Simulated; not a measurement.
# Charge transition levels of the N interstitial in InP, term by term

Method: DFT PBE, scalar-relativistic, plane waves, PAW. Settings: 420 eV cutoff, 3×3×3 k-mesh, Gaussian smearing of 0.01 eV, collinear spin in charge 0, -2 alone.

Host crystal, relaxed:

```yaml
crystal:
  lattice:
    - [4.20628, 0.00000, 0.00000]
    - [-2.10314, 3.64274, 0.00000]
    - [0.00000, 0.00000, 6.90505]
  atoms:
    - { symbol: In, position: [0.66667, 0.33333, 0.50017] }
    - { symbol: In, position: [0.33333, 0.66667, 0.00017] }
    - { symbol: P, position: [0.66667, 0.33333, 0.87483] }
    - { symbol: P, position: [0.33333, 0.66667, 0.37483] }
```

The N interstitial was set at (0.000, 0.000, 0.179) of the host cell, in a supercell of 16 sites (423 Å³), relaxed at fixed cell in each charge q. In charges -2, -1 some atom moved by up to 0.6 Å, so the relaxed defect can differ in kind from the start: near the site, 3 In at 2.72 Å, 3 P at 2.78 Å, 3 P at 3.21 Å became 3 In at 2.28 Å (charge -2); 3 In at 2.26 Å (charge -1). The host's Kohn–Sham gap is 0.50 eV and its static dielectric constant 14.2 (mean). For each charge: the supercell's free energy over the neutral one with q electrons exchanged at the valence band top, F(q) − F(0) + qE_v; the image-charge term; and the term that aligns the potential far from the defect with the host's.

```tsv
q	F(q) − F(0) + qE_v (eV)	image charge (eV)	alignment (eV)
0	0.000	0.000	0.000
-1	0.659	0.191	-0.142
-2	1.008	0.765	-0.396
```

**Question.** Add the terms and find the levels between neighbouring charges, ε(q/q′) = [A(q′) − A(q)]/(q − q′), with and without the two corrections.

**Answer.** A(q): 0.000 eV for 0, 0.708 eV for -1, 1.377 eV for -2.
```json
{"level": "(0/-1)", "corrected (eV over E_v)": "0.71", "uncorrected (eV)": "0.66"}
{"level": "(-1/-2)", "corrected (eV over E_v)": "0.67", "uncorrected (eV)": "0.35"}
```

As a check, a point charge in a simple cubic cell of this volume has q²αe²/(2εL) = 0.191 q² eV (e² = 14.40 eV Å, α = 2.837, L = 7.51 Å); the shape of the real cell and the anisotropy of ε can change it somewhat. The term grows as q², so it pushes donor levels down and acceptor levels up. The program doubts the alignment for q = -1, -2, so levels beside it are uncertain by about that term.

**Question.** Which of these charges is lowest with the Fermi level at the valence band top, at mid-gap and at the conduction band bottom?

**Answer.** The line A(q) + qE_F that lies lowest gives the charge: 0 at E_F = 0.00 eV, 0 at E_F = 0.25 eV, 0 at E_F = 0.50 eV. The level (0/-1) lies above (-1/-2), so charge -1 is never the lowest: a negative-U pattern, with a direct (0/-2) level at 0.69 eV, outside this gap. (0/-1) and (-1/-2) fall outside this Kohn–Sham gap, so the change of charge isn't reached within it; the real gap is usually wider and may hold a localised level, while a level that comes from a carrier in the host's bands only marks the band edge and moves with it. In charge -1, -2 the cell has partly filled levels, from a carrier spread over the host's bands, a defect level that the small cell broadens into a band, or a degenerate defect level that the symmetric start can't split, so the levels beside it are doubtful. Charges beyond those computed could lie lower near the band edges.

**Question.** The neutral defect forms at 4.98 eV with atoms taken from and returned to the elements. What are the formation energies at those three Fermi levels, and what share of sites would hold the defect at 1200 K with E_F at mid-gap, if the host still stood at that temperature?

**Answer.** E_f = E_f(0) + A(q) + qE_F = 4.98, 4.98, 4.98 eV. In the dilute limit the share is exp(−E_f/k_BT) = exp(−4.984/0.1034) = 1.2×10⁻²¹, leaving out degeneracy and vibrational entropy. This is the N-rich limit; a poorer supply of N, or a competing compound of it, raises E_f. The small cell and the narrow Kohn–Sham gap leave errors of tenths of an eV or more, which change the share by orders of magnitude.

This wurtzite form isn't the usual stable structure of the compound.

Run times: 7 of the runs behind this took 4 s to 2.5 min of wall time each (median 31 s), on 1 to 4 threads of Intel Xeon Platinum 8375C (Ice Lake) or Intel Xeon at 2.5 GHz (Skylake/Cascade Lake), where recorded. Among them: PBE single point (16 atoms), 15 s on 4 threads; PBE relaxation (3 runs, 17 atoms), 80 s to 2.5 min each on 4 threads. Launch command of the longest: `dft run input.yaml --threads 4 --pin off --max-ram 10240MiB --backend cpu --events-out ev --progress --plain --runs-dir out`. The times give a sense of scale, and aren't a controlled comparison. Some machines were shared with other jobs. The program was a development build.
